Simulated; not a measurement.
## TaRu under changes of volume

One of the cells (15.794 Å³/atom); the others are scaled copies at fixed shape and fractional positions:

```
Ta Ru
1.0
     3.05300    0.00000    0.00000
     0.00000    3.05300    0.00000
     0.00000    0.00000    3.38900
Ta Ru
1 1
Cartesian
  1.5265 1.5265 1.6945
  0.0000 0.0000 0.0000
```

```yaml
Program: an electronic-structure code
Functional: r2SCAN
Potentials_or_basis: all-electron LAPW, scalar-relativistic
Cutoff: 275 eV (chosen from the basis error)
Basis_error_allowed: 0.001 eV/atom
k_mesh: 9 × 9 × 8
Occupations: fermi-dirac, width 0.05 eV
Spin: no spin polarisation
```

| volume (Å³/atom) | energy over the lowest point (meV/atom) | pressure (GPa) |
| --- | --- | --- |
| 14.846 | 45.82 | 17.5 |
| 15.162 | 18.18 | 10.7 |
| 15.478 | 3.30 | 4.5 |
| 15.794 | 0.00 | -1.1 |
| 16.110 | ? | ? |
| 16.426 | 23.76 | -10.6 |
| 16.742 | 48.80 | -14.6 |

Problem. What does the run at 16.110 Å³/atom give?

Solution. Energy over the lowest point 7.18 meV/atom; pressure -6.1 GPa.

Worked out: A Birch-Murnaghan fit of order 3 (a polynomial in V^(-2/3)) to the other rows has its minimum at 15.73 Å³/atom with B0 = V·E''(V) = 269 GPa and B' = 4.1 at fixed shape and positions, which overstates the stiffness. It gives 7.17 meV/atom at 16.110 Å³/atom, against the run's 7.18, and -dE/dV = -6.1 GPa, against -6.1.

Energies are extrapolated to zero smearing.

The runs don't all hold the same shells in valence.

Run times: 7 timed runs behind this (r2SCAN single point; inputs of 2 atoms) needed 34 to 41 s of wall time each (median 39 s), on one thread of AMD EPYC 7R43 (Zen 3). Launch command: `dft run input.yaml --threads 1 --pin off --max-ram 3072MiB --backend cpu --events-out ev --progress --plain --runs-dir out`. The hosts were shared with other jobs. The program was a development build.
